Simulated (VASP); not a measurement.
Input of a VASP 6.6.1 run:

Contents of INCAR:

```
SYSTEM = AlIr
ALGO     = Normal         ! electronic algorithm
EDIFF    = 1E-6           ! SCF threshold, eV
ENCUT    = 520            ! plane-wave cutoff, eV
GGA      = PE             ! functional
ISIF     = 2              ! what is computed and relaxed
ISMEAR   = 0              ! smearing method
LASPH    = .True.         ! aspherical terms in the spheres
LCHARG   = .False.        ! write CHGCAR
LREAL    = .False.        ! projectors in reciprocal space
LWAVE    = .False.        ! write WAVECAR
NBANDS   = 13             ! bands
NELM     = 100            ! most SCF steps
PREC     = Accurate       ! precision mode
SIGMA    = 0.1            ! smearing width, eV
```

Contents of KPOINTS:

```
k-points
0
Gamma
  14 14 14
  0 0 0
```

POSCAR

```
AlIr
1.0
    3.0759708146      0.0000000000      0.0000000000
    0.0000000000      3.0759708146      0.0000000000
    0.0000000000      0.0000000000      3.0759708146
Al Ir
1 1
Direct
    0.0000000000      0.0000000000      0.0000000000
    0.5000000000      0.5000000000      0.5000000000
```

Potentials or basis: VASP PAW PBE potentials, release 64 (Al, Ir).

Run with:

```sh
$ cat potpaw_PBE.64/Al/POTCAR potpaw_PBE.64/Ir/POTCAR > POTCAR
$ mpirun -np 1 vasp_std > vasp.out
```

Problem. Estimate the band gap on the k mesh.

Solution. None (metal or under the smearing width).

Problem. Predict the pressure.

Solution. -11.8 GPa.

The run has no spin-orbit coupling, so splittings on Ir are missing.

Timing: the PBE single point behind this (2 atoms in its input) took 16 s (wall time) on one MPI rank of Intel Xeon Platinum 8259CL (Skylake/Cascade Lake). The host was shared, so the time is rough.
